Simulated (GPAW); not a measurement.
Runs of GPAW 26.7.0 on CaF2. It takes space group P4/mmm (No. 123, tetragonal). The conventional cell has a = 3.750 Å, b = 3.750 Å, c = 3.023 Å, α = 90.00°, β = 90.00°, γ = 90.00°. Around Ca (site symmetry 4/mmm) lie 8 F at 2.41 Å. F (site symmetry mmm) is surrounded by 4 Ca at 2.41 Å and 4 F at 2.65 Å. The cell comes from a database or a generator and needn't be the stable form of this composition.

| task | level | potentials or basis | k mesh | band path | band points | gap on the mesh (eV) | pressure (GPa) |
| --- | --- | --- | --- | --- | --- | --- | --- |
| band structure | LDA | the program's PAW data sets (release 1.2.1) made for this functional, pw | 6 × 6 × 7 | GXMGZRAZ,XR,MA | 100 | 4.91 | -9.2 |
| band structure | PBEsol | PAW data sets generated in the run's folder for this functional, pw | 6 × 6 × 7 | GXMGZRAZ,XR,MA | 100 | 5.06 | -5.0 |
| single point | TB-mBJ | GPAW PAW data sets for LDA (gpaw-data 1.2.1), pw | 6 × 6 × 8 | - | - | (a) | - |
| band structure | r2SCAN | GPAW PAW data sets (gpaw-data 1.2.1), pw | 6 × 6 × 7 | GXMGZRAZ,XR,MA | 100 | (b) | -4.6 |

Alike in all rows: no spin polarisation; cell as given; cutoff (eV) 800; smearing fermi-dirac 0.05 eV.

Question: Fill in the values left out.

Answer: (a) 7.14; (b) 5.82.

Caveats: the PAW data sets were made with another functional, which shifts forces and pressure a little (some runs); a model potential gives levels but no total energy (some runs).

A k mesh can miss the band edges.

Runs at the PBE level aren't shown here.

Wall-clock times with 3 atoms in the input: PBEsol band structure, 2.3 min; LDA band structure, 2.9 min; TB-mBJ single point, 4.7 min; r2SCAN band structure, 6.5 min. They ran on one thread of Intel Xeon at 2.5 GHz (Skylake/Cascade Lake). This isn't a like-for-like benchmark. The hosts were shared with other jobs.
